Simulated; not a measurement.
TlPd3, DFT, PBEsol, all-electron PAW with datasets made for the crystal, scalar-relativistic, run on 1 thread of Arm Neoverse V2 on a shared host.

The cell comes from COD entry 1522856, which wasn't checked; take it as a given geometry. The listed cell was then made from it by scaling, straining or moving an atom.

Command: `dft run input.yaml --threads 1 --pin off --max-ram 4096MiB --backend cpu --events-out ev --progress --plain --runs-dir out`

```yaml
crystal:
  lattice:
    - [-2.014785, 2.089755, 3.7485]
    - [2.089755, -2.014785, 3.7485]
    - [2.056245, 2.056245, -3.70704]
  atoms:
    - { symbol: Tl, position: [0.0, 0.0, 0.0] }
    - { symbol: Pd, position: [0.75, 0.25, 0.5] }
    - { symbol: Pd, position: [0.25, 0.75, 0.5] }
    - { symbol: Pd, position: [0.5, 0.5, 0.0] }
kpoints:
  mp_grid: { grid: [12, 12, 12] }
scf:
  occupations: { method: fermi_dirac, width: 0.08 }
hamiltonian:
  xc: pbesol
  pseudopotentials: { kind: all_electron, datasets: crystal }
output:
  forces: true
  stress: true
  eigenvalues: true
  efg: { contact_densities: true }
```

How large is the problem that the program sets up?

476 irreducible k-points, 697 plane waves at Γ, 28 bands.

Estimate the wall time and the peak memory.

2.9 min of wall time for 11 SCF iterations, with a peak of 2.5 GiB. Times on shared machines scatter by tens of per cent.

And the same cell and mesh by frozen-core PAW, asked for forces, stress, eigenvalues, efg, on the same hardware?

50 s, peak memory 1 GiB.
